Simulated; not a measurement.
# Barrier of one jump, Co in Mg

Computed with DFT PBE, scalar-relativistic, plane waves, PAW. Settings: 420 eV cutoff, 3×3×3 k-mesh, Gaussian smearing of 0.10 eV, collinear spin.

In a supercell of 18 host sites, Co trades places with a neighbouring Mg vacancy, moving 3.79 Å between the relaxed ends. Climbing-image nudged elastic band at fixed cell with images 0 (start) to 6 (end), the path measured over all atoms, converged to 0.05 eV/Å; the order of the saddle wasn't checked, and the small cell leaves errors of about a tenth of an eV.

Start:

```xyz
17
Lattice="4.8133 -2.7789 -5.1459 -4.8133 -2.7789 -5.1459 0.0000 5.5579 -5.1459" Properties=species:S:1:pos:R:3 pbc="T T T"
Co   -1.4074   -0.8125   -3.6398
Mg    1.6172   -1.0090   -8.9460
Mg    1.4691   -0.8995   -3.8583
Mg   -0.0652    1.9050   -8.9460
Mg   -0.0445    1.7220   -3.8583
Mg    0.2182   -3.6723   -9.1267
Mg    3.2438    1.8728   -9.0497
Mg   -1.6374   -0.9453   -8.9845
Mg   -3.0712    2.0251   -9.1267
Mg   -0.0591    3.7509   -6.5303
Mg    3.2189   -1.9266   -6.5303
Mg   -1.5653    0.9004  -11.6515
Mg    1.5914    0.9188   -6.4264
Mg    1.6983    0.9805  -11.7448
Mg   -0.0029   -1.8058  -11.6515
Mg   -0.2591   -1.8550   -6.2183
Mg   -1.7360    0.7031   -6.2183
```

Atom 1 jumps to (-3.406, -1.966, -6.652) Å.

(1) Give the energy along the band and the structure at its top.

## Answers

(1)
```
image path (Å) E − E(0) (eV) Co x (Å) Co y (Å) Co z (Å) force on Co (eV/Å)
    0      0.00          0.000    -1.407    -0.813    -3.640                0.01
    1      0.67          0.300    -1.760    -1.016    -4.070                0.67
    2      1.34          0.797    -2.087    -1.205    -4.592                0.62
    3      2.00          1.041    -2.407    -1.389    -5.146                0.00
    4      2.67          0.797    -2.726    -1.574    -5.700                0.62
    5      3.34          0.300    -3.054    -1.763    -6.222                0.67
    6      4.01          0.000    -3.406    -1.966    -6.652                0.01
```

Barrier 1.04 eV. Image 3:
```xyz
17
Lattice="4.8133 -2.7789 -5.1459 -4.8133 -2.7789 -5.1459 0.0000 5.5579 -5.1459" Properties=species:S:1:pos:R:3 pbc="T T T"
Co   -2.4066   -1.3895   -5.1459
Mg    1.6356   -1.0690   -9.0114
Mg    1.5751   -0.8984   -3.8446
Mg   -0.1080    1.9510   -9.0114
Mg    0.0095    1.8133   -3.8446
Mg    0.0240   -3.7374   -9.0444
Mg    3.1703    1.8304   -9.0115
Mg   -1.6560   -0.9561   -8.8821
Mg   -3.2247    1.8895   -9.0444
Mg   -0.0095    3.7446   -6.4472
Mg    3.2381   -1.8805   -6.4472
Mg   -1.6356    1.0690  -11.5723
Mg    1.6430    0.9486   -6.4263
Mg    1.6560    0.9561  -11.7015
Mg    0.1080   -1.9510  -11.5723
Mg   -0.0240   -1.8205   -6.3933
Mg   -1.5886    0.8894   -6.3933
```

Cost: 1 run of about 89 core-minutes, on Intel Xeon Platinum 8375C (Ice Lake) (shared hosts).